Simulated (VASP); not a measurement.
ScAg:

```
Sc Ag
1.0
     3.41200    0.00000    0.00000
     0.00000    3.41200    0.00000
     0.00000    0.00000    3.41200
Sc Ag
1 1
Direct
  0.50000 0.50000 0.50000
  0.00000 0.00000 0.00000
```

| Item | Value |
| --- | --- |
| Program | VASP 6.6.1 |
| Task | relaxation of cell and atoms |
| Functional | PBE |
| Potentials or basis | VASP PAW PBE potentials, release 64 (Sc_sv, Ag) |
| Cutoff | 600 eV |
| k mesh | 12 × 12 × 12 |
| Occupations | gaussian, width 0.1 eV |
| Spin | no spin polarisation |

At the start: pressure 1.9 GPa; volume 19.86 Å³/atom.

Where does the relaxation end?

Over 3 steps the energy falls by 2.8 meV/atom and the volume is 20.32 Å³/atom (+2.3 %); space group Pm-3m (No. 221, to 0.05 Å).

Step by step:
| step | energy change (eV) | largest force (eV/Å) | pressure (GPa) | volume (Å³) |
| --- | --- | --- | --- | --- |
| 1 | 0.0000 | 0.0000 | 1.94 | 39.72 |
| 2 | -0.0042 | 0.0000 | -0.94 | 41.12 |
| 3 | -0.0056 | 0.0000 | 0.00 | 40.65 |

Final structure:
```xyz
2
Lattice="3.4384 0.0000 0.0000 0.0000 3.4384 0.0000 0.0000 0.0000 3.4384" Properties=species:S:1:pos:R:3 pbc="T T T"
Sc    1.7192    1.7192    1.7192
Ag    0.0000    0.0000    0.0000
```

The PBE cell relaxation behind this (2 atoms in its input) took 74 s on one MPI rank of Intel Xeon Platinum 8559C (Emerald Rapids). The command was `mpirun -np 1 vasp_std > vasp.out`. The host was shared with other jobs, which can slow a run.
